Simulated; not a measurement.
The system is HgS.

```
Hg S
1.0
     0.00000    2.92585    2.92585
     2.92585    0.00000    2.92585
     2.92585    2.92585    0.00000
Hg S
1 1
Direct
  0.00000 0.00000 0.00000
  0.75000 0.75000 0.75000
```

Measurements of this composition are mostly on another form, of space group No. 152.

Base run:

- Program: an electronic-structure code
- Functional: r2SCAN
- Potentials or basis: all-electron LAPW, scalar-relativistic
- Cutoff: 249 eV (chosen from the basis error)
- Basis error allowed: 0.001 eV/atom
- k mesh: 8 × 8 × 8
- Occupations: fermi-dirac, width 0.05 eV
- Spin: no spin polarisation

Its results: pressure 2.5 GPa.

Question: The run is repeated on the same cell with these changes: functional from r2SCAN to PBE; occupations from fermi-dirac, width 0.05 eV to gaussian, width 0.012 eV. What comes out?

Answer: Pressure 4.3 GPa.

Wall times with 2 atoms in the input: PBE single point, 14 s; r2SCAN band structure, 25 s. They ran on one thread of Arm Neoverse V2. The times give a sense of scale, and aren't a controlled comparison. The hosts were shared with other jobs. The program was a development build.
